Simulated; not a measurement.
A relaxation computed with an electronic-structure code, from input to last step.

```yaml
crystal:
  lattice:
    - [2.3236307016, 1.341548811, 7.5833531998]
    - [-2.3236307016, 1.341548811, 7.5833531998]
    - [0.0, -2.6830976221, 7.5833531998]
  atoms:
    - { symbol: Cd, position: [0.99982653, 0.99982653, 0.99982653] }
    - { symbol: Hg, position: [0.50000908, 0.50000908, 0.50000908] }
    - { symbol: Te, position: [0.12481884, 0.12481884, 0.12481884] }
    - { symbol: Te, position: [0.62534555, 0.62534555, 0.62534555] }
basis:
  ecutwfc: 420
kpoints:
  mp_grid: { grid: [12, 12, 12] }
hamiltonian:
  xc: pbe
scf:
  occupations: { method: gaussian, width: 0.1 }
output:
  forces: true
  stress: true
  eigenvalues: true
  write_density: true
  write_potential: true
  elf: true
  volumetric_format: npy
relax:
  adjacent_minimum: "off"
  f_tol: 0.005
  max_steps: 80
  cell: { stress_tol: 0.05 }
```

```bash
dft run input.yaml --threads 2 --pin off --max-ram 5120MiB --backend cpu --events-out ev --progress --plain --runs-dir out
```

Method: DFT PBE, scalar-relativistic, plane waves, PAW.

Of 6 frames 6 are shown, positions in Å and forces in eV/Å; the SCF threshold varies from step to step. Steps run on the plane waves of an earlier cell, with a Pulay correction in the pressure. The basis is chosen afresh for the last frame, the zero of the energies, and at times for earlier ones too; energy and pressure step there, also at an unchanged geometry.

```xyz
4
Lattice="2.3236 1.3415 7.5834 -2.3236 1.3415 7.5834 0.0000 -2.6831 7.5834" Properties=species:S:1:pos:R:3:forces:R:3 pbc="T T T" step=1 free_energy_over_end_meV_per_atom=3.49 pressure_GPa=1.09
Cd    0.0000    0.0000   22.7461    0.0000    0.0000   -0.0077
Hg    0.0000    0.0000   11.3752    0.0000    0.0000   -0.0003
Te    0.0000    0.0000    2.8396    0.0000    0.0000   -0.0145
Te    0.0000    0.0000   14.2266    0.0000    0.0000    0.0226
4
Lattice="2.3579 1.3613 7.6876 -2.3579 1.3613 7.6876 0.0000 -2.7227 7.6876" Properties=species:S:1:pos:R:3:forces:R:3 pbc="T T T" step=2 free_energy_over_end_meV_per_atom=1.06 pressure_GPa=-0.45
Cd    0.0000    0.0000   23.0548    0.0000    0.0000    0.0021
Hg    0.0000    0.0000   11.5327    0.0000    0.0000   -0.0008
Te    0.0000    0.0000    2.8732    0.0000    0.0000    0.0283
Te    0.0000    0.0000   14.4306    0.0000    0.0000   -0.0295
4
Lattice="2.3480 1.3556 7.6548 -2.3480 1.3556 7.6548 0.0000 -2.7112 7.6548" Properties=species:S:1:pos:R:3:forces:R:3 pbc="T T T" step=3 free_energy_over_end_meV_per_atom=0.22 pressure_GPa=-0.03
Cd    0.0000    0.0000   22.9582    0.0000    0.0000   -0.0009
Hg    0.0000    0.0000   11.4816    0.0000    0.0000    0.0003
Te    0.0000    0.0000    2.8664    0.0000    0.0000   -0.0064
Te    0.0000    0.0000   14.3633    0.0000    0.0000    0.0070
4
Lattice="2.3472 1.3551 7.6520 -2.3472 1.3551 7.6520 0.0000 -2.7103 7.6520" Properties=species:S:1:pos:R:3:forces:R:3 pbc="T T T" step=4 free_energy_over_end_meV_per_atom=0.21 pressure_GPa=0.01
Cd    0.0000    0.0000   22.9492    0.0000    0.0000    0.0004
Hg    0.0000    0.0000   11.4782    0.0000    0.0000   -0.0003
Te    0.0000    0.0000    2.8635    0.0000    0.0000    0.0050
Te    0.0000    0.0000   14.3601    0.0000    0.0000   -0.0051
4
Lattice="2.3473 1.3552 7.6523 -2.3473 1.3552 7.6523 0.0000 -2.7105 7.6523" Properties=species:S:1:pos:R:3:forces:R:3 pbc="T T T" step=5 free_energy_over_end_meV_per_atom=0.21 pressure_GPa=0.00
Cd    0.0000    0.0000   22.9504    0.0000    0.0000    0.0000
Hg    0.0000    0.0000   11.4784    0.0000    0.0000   -0.0001
Te    0.0000    0.0000    2.8645    0.0000    0.0000    0.0001
Te    0.0000    0.0000   14.3599    0.0000    0.0000   -0.0001
4
Lattice="2.3473 1.3552 7.6523 -2.3473 1.3552 7.6523 0.0000 -2.7105 7.6523" Properties=species:S:1:pos:R:3:forces:R:3 pbc="T T T" step=6 free_energy_over_end_meV_per_atom=0.00 pressure_GPa=0.00
Cd    0.0000    0.0000   22.9504    0.0000    0.0000    0.0000
Hg    0.0000    0.0000   11.4784    0.0000    0.0000   -0.0001
Te    0.0000    0.0000    2.8645    0.0000    0.0000    0.0001
Te    0.0000    0.0000   14.3599    0.0000    0.0000   -0.0001
```

Time: 2.8 min on 2 threads of Intel(R) Xeon(R) 6975P-C (Granite Rapids), on a shared host, peak memory 1.1 GiB.

Spin–orbit coupling is left out, which can shift energies with elements as heavy as these.